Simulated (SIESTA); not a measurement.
**SnIr under changes of volume**

One of the cells (19.055 Å³/atom); the others are scaled copies at fixed shape and fractional positions:

```
Ir Sn
1.0
     3.98000    0.00000    0.00000
    -1.99000    3.44678    0.00000
     0.00000    0.00000    5.55600
Ir Sn
2 2
Direct
  0.00000 0.00000 0.50000
  0.00000 0.00000 0.00000
  0.66667 0.33333 0.75000
  0.33333 0.66667 0.25000
```

| Item | Value |
| --- | --- |
| Program | SIESTA 5.4.2 |
| Functional | LDA |
| Potentials or basis | PseudoDojo 0.4 standard (LDA files) |
| Basis | DZP (energy shift 0.003 Ry; two zetas on semicore shells) |
| Grid cutoff | 800 Ry |
| Energy shift | 0.003 Ry |
| k mesh | 8 × 8 × 5 |
| Occupations | fermi-dirac, width 0.05 eV |
| Spin | no spin polarisation |

```tsv
volume (Å³/atom)	energy over the lowest point (meV/atom)	pressure (GPa)
17.911	?	?
18.292	22.40	9.2
18.673	6.08	4.6
19.055	0.00	0.6
19.436	3.00	-3.0
19.817	14.10	-6.2
20.198	32.38	-9.1
```

Task: What does the run at 17.911 Å³/atom give?

Result: Energy over the lowest point 50.11 meV/atom; pressure 14.2 GPa.

Worked out: A Birch-Murnaghan fit of order 3 (a polynomial in V^(-2/3)) to the other rows has its minimum at 19.11 Å³/atom with B0 = V·E''(V) = 188 GPa and B' = 4.9 at fixed shape and positions, which overstates the stiffness. It gives 50.20 meV/atom at 17.911 Å³/atom, against the run's 50.11, and -dE/dV = 14.3 GPa, against 14.2.

Energies are extrapolated to zero smearing.

Caveats: short orbitals over semicore shells can move pressures by several GPa; the basis of atomic orbitals isn't converged, which shifts pressures, moduli and gaps.

Time and hardware: 7 timed runs behind this (LDA single point; inputs of 4 atoms) took 1.8 to 2.2 min of wall time each (median 2 min), on one thread of Arm Neoverse V1. Launch command of the longest: `siesta SnIr.fdf > SnIr.out 2>&1`. The hosts were shared with other jobs, which can slow a run.
